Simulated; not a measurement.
**YTe: strain energy, fitted**

YTe, Fm-3m, a = 6.080 Å. The structure is a COD entry; whether it is the stable form wasn't checked. The program: PBEsol, PAW, 420 eV, Γ-centred 12×12×10 mesh on 4 atoms, Gaussian smearing 0.10 eV; no spin polarisation. Series: biaxial strain in the a-b plane, c and atoms relaxed; x is the strain in per cent. The axes a, b, c are those of the computed cell (4.299, 4.299, 6.080 Å), along [1 1 0], [-1 1 0], [0 0 1] of the cell named above. y is the free energy over the unstrained cell, V0 = 28.089 Å³/atom.

```tsv
x (%)	y (meV/atom)
-4.5	81.94
-3.0	?
-1.5	8.38
0.0	0.00
1.5	6.83
3.0	26.43
4.5	56.58
```

Question: Fit y = c2 x² + c3 x³ to the other rows, turn c2 into a modulus, and predict the missing energy.

Answer: Least squares on the rows shown. y = 3.4142 x² − 0.14011 x³. In eV per unit strain² c2 is 34.14; M is the biaxial modulus (E = M V0 ε²): 34.14 × 160.2 / (28.089) = 195 GPa. The unstrained cell keeps some stress along the strain, worth a slope of -0.20 meV/atom per %, which the form leaves out. At x = -3.0 the fit asked for gives 34.51 meV/atom. The run gave 34.67 meV/atom, so the fit is 0.16 meV/atom too low, within the rms miss on the fitted rows (0.32 meV/atom).

Wall times with 4 atoms in the input, where recorded: PBEsol single point, 8.5 s; PBEsol cell relaxation (6 runs), 44 to 50 s each. They ran on one thread of AMD EPYC 9R45 (Zen 5). The times give a sense of scale, and aren't a controlled comparison. The hosts were shared, and the program was a development build.
